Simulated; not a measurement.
Starting structure, N put at a top O site (MgO, Fm-3m (No. 225), (1 0 0) face):

```xyz
9
Lattice="2.9728 0.0000 0.0000 0.0000 2.9728 0.0000 0.0000 0.0000 25.3063" Properties=species:S:1:pos:R:3 pbc="T T T"
Mg    1.4864    1.4864    8.5000
O     0.0000    0.0000    8.5000
Mg    0.0000    0.0000   10.6021
O     1.4864    1.4864   10.6021
Mg    1.4864    1.4864   12.7089
O     0.0000    0.0000   12.7006
Mg    0.0000    0.0000   14.7863
O     1.4864    1.4864   14.8292
N     1.4864    1.4864   16.2092
```

These are results of DFT r2SCAN, scalar-relativistic, plane waves, PAW, not measurements. Cutoff 500 eV; k points 9×9×1 on the computed 9-atom cell (Γ-centred); Gaussian smearing, width 0.05 eV; collinear spin from starting moments 0 0 0 0 0 0 0 0 3 μB. A dipole correction removes the field between periodic images along c.

Atoms 1, 2, 3, 4 (counted from 1) are held. The cell is fixed. Force threshold 0.03 eV/Å.

Q: Where does it end?

A: The energy falls by 1.227 eV in 8 steps, to:

```
CELL_PARAMETERS angstrom
2.97283 0.00000 0.00000
0.00000 2.97283 0.00000
0.00000 0.00000 25.30633
ATOMIC_POSITIONS crystal
Mg 0.50000 0.50000 0.33588
O 0.00000 0.00000 0.33588
Mg 0.00000 0.00000 0.41895
O 0.50000 0.50000 0.41895
Mg 0.50000 0.50000 0.50121
O 0.00000 0.00000 0.50287
Mg 0.00000 0.00000 0.61149
O 0.50000 0.50000 0.58523
N 0.50000 0.50000 0.64292
```

The end is the local minimum or symmetric point that this start leads to. The slab is only 6.3 Å thick, so the energy isn't converged with thickness.

The state reached may not be the lowest one.

Cost: 1 run of about 4.1 core-minutes, on AMD EPYC 9R45 (Zen 5) (shared hosts).